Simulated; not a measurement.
Input and command of a calculation (plane waves; scalar-relativistic PAW potentials unless the input names others):

```yaml
crystal:
  lattice:
    - [0.0, 3.6197240044, 3.6197240044]
    - [3.6197240044, 0.0, 3.6197240044]
    - [3.6197240044, 3.6197240044, 0.0]
  atoms:
    - { symbol: Rb, position: [0.0, 0.0, 0.0] }
basis:
  ecutwfc: 420
kpoints:
  mp_grid: { grid: [10, 10, 10] }
hamiltonian:
  xc: pbe
  dispersion: d3bj
scf:
  occupations: { method: gaussian, width: 0.1 }
  max_iter: 5
output:
  forces: true
  eigenvalues: true
  stress: true
```

```bash
dft run input.yaml --threads 1 --pin off --max-ram 2560MiB --backend cpu --events-out ev --progress --plain --runs-dir out
```

Abridged log:
```
Basis set: ecut = 420 eV, 1837 PW (Γ), exchange–correlation on 72×72×72 points (8 copies of the dense FFT grid, shifted against one another)
Bands: 9, of which v1, the nominal top of the filled ones, is band 5 counted from 1 (4 counted from 0)
Symmetry: 48 space group operations
k-points: 47 of 1000
SCF iter   1: F=—  HF=-3267.447747 eV  |F-HF|=—  |Δ(HF+E_count)|=         —  Δρ=1.56e-4  dr2=2.14e-5  ethr=1.77e-3  ⟨swp⟩=7.3  Hψ=3557  notcnv=0
SCF iter   2: F=—  HF=-3267.448592 eV  |F-HF|=—  |Δ(HF+E_count)|=   8.46e-4  Δρ=1.29e-4  dr2=2.87e-5  ethr=2.38e-7  ⟨swp⟩=3.2  Hψ=1215  notcnv=0
SCF iter   3: F=—  HF=-3267.448597 eV  |F-HF|=—  |Δ(HF+E_count)|=   5.05e-6  Δρ=9.79e-5  dr2=1.92e-5  ethr=2.38e-7  ⟨swp⟩=3.6  Hψ=2192  notcnv=0
SCF iter   4: F=—  HF=-3267.448607 eV  |F-HF|=—  |Δ(HF+E_count)|=   9.34e-6  Δρ=4.20e-5  dr2=4.60e-6  ethr=2.14e-7  ⟨swp⟩=2.3  Hψ=1886  notcnv=0
SCF iter   5: F=—  HF=-3267.448609 eV  |F-HF|=—  |Δ(HF+E_count)|=   1.74e-6  Δρ=7.84e-6  dr2=1.34e-7  ethr=5.11e-8  ⟨swp⟩=2.2  Hψ=1878  notcnv=0
```

**Question.** What is wrong with this input?

**Answer.** The fault is too few SCF iterations (scf.max_iter: not typed → 5, the first being the value of the sound run). Setting it back cures it. The log, from which this was withheld above, says: «Error: did not converge after 5 iterations: dr2 = 1.34e-7 (threshold 1.00e-7), under the density mixer `msr1`, which `scf.mixing.algorithm: auto` chose by the deck's other keys (type `scf.mixing.algorithm: msr1` to keep it); raise `scf.max_iter`, which need not help a stalled SCF, or adjust the mixing (`scf.mixing`) or, under a smearing, its width (`scf.occupations.width` …» The run stopped without converging. A reference run from the same start on usual settings converged with pressure -0.26 GPa, largest force 0.000 eV/Å, no gap on the mesh.

The run took 2.2 s on 1 thread of Arm Neoverse V2, with other jobs on the host, peak memory 0.29 GiB.